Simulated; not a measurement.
A trial form of Sc2Al

Computed with DFT PBE, scalar-relativistic, plane waves, PAW. Cutoff 420 eV, Gaussian smearing, Γ-centred meshes. Cell and atoms relax first on a coarse mesh and then on a finer one. In between, the cell is made exact in the group found at 0.06 Å. In metals the finer mesh still leaves noise of several meV/atom or more. The steps can't lower the symmetry of their start. No spin polarisation in the relaxation; trial moments died out in a coarse test.

A trial structure of Sc2Al was built thus: random cell by space group and Wyckoff sites (Cmmm, No. 65). The dimensions are guesses.

```
CELL_PARAMETERS angstrom
1.91170 -2.71156 0.00000
1.91170 2.71156 0.00000
0.00000 0.00000 6.22051
ATOMIC_POSITIONS crystal
Sc 0.50000 0.50000 0.69456
Sc 0.50000 0.50000 0.30544
Al 0.00000 0.00000 0.50000
```

Energies over the elements count from the elements' standard structures at the same level, with no fitted energy shifts.

**Question.** Which structure results?

**Answer.** The symmetry goes from Cmmm (No. 65) to P4/mmm (No. 123). The volume per atom grows by 4.0 %, from 21.5 to 22.4 Å³. The shortest distance goes from 2.26 Å (Sc–Al) to 2.93 Å (Sc–Al). The energy falls by about 1.8 eV/atom (the start's value is from the coarse mesh). Conventional cell: a = 3.060 Å, c = 7.164 Å. Sc has 4 Al at 2.93 Å and 5 Sc at 3.06–3.21 Å; around Al lie 8 Sc at 2.93 Å and 4 Al at 3.06 Å.

```cif
data_structure
_symmetry_space_group_name_H-M 'P 1'
_symmetry_Int_Tables_number 1
_cell_length_a 3.0599
_cell_length_b 3.0599
_cell_length_c 7.1637
_cell_angle_alpha 90.000
_cell_angle_beta 90.000
_cell_angle_gamma 90.000
_cell_volume 67.07
loop_
_atom_site_label
_atom_site_type_symbol
_atom_site_fract_x
_atom_site_fract_y
_atom_site_fract_z
_atom_site_occupancy
Sc1 Sc 0.50000 0.50000 0.77572 1
Sc2 Sc 0.50000 0.50000 0.22428 1
Al1 Al 0.00000 0.00000 0.50000 1
```

**Question.** Give its energy and gap.

**Answer.**

- Formation energy: −0.11 eV/atom
- Gap on the 16×16×8 mesh of the 3-atom cell: 0 eV (a metal)

The last run used Gaussian smearing of 0.10 eV. A structure relaxed within its symmetry needn't be a true minimum. Another cell of Sc2Al relaxed alike, in P6_3/mmc (a Materials Project cell), lies 241 meV/atom lower, so this cell isn't the stable form at this level.

Wall-clock times, where recorded: PBE single point (2 runs, 3 atoms), 1.7 to 6.5 s each; PBE cell relaxation (3 runs, 3 to 6 atoms), 19 to 48 s each. They ran on one thread of Intel Xeon Platinum 8488C (Sapphire Rapids). Launch command: `dft run input.yaml --threads 1 --pin off --max-ram 2560MiB --backend cpu --events-out ev --progress --plain --runs-dir out`. Each time covers all that its run computed. The hosts were shared, so the times are rough. The program was a development build.
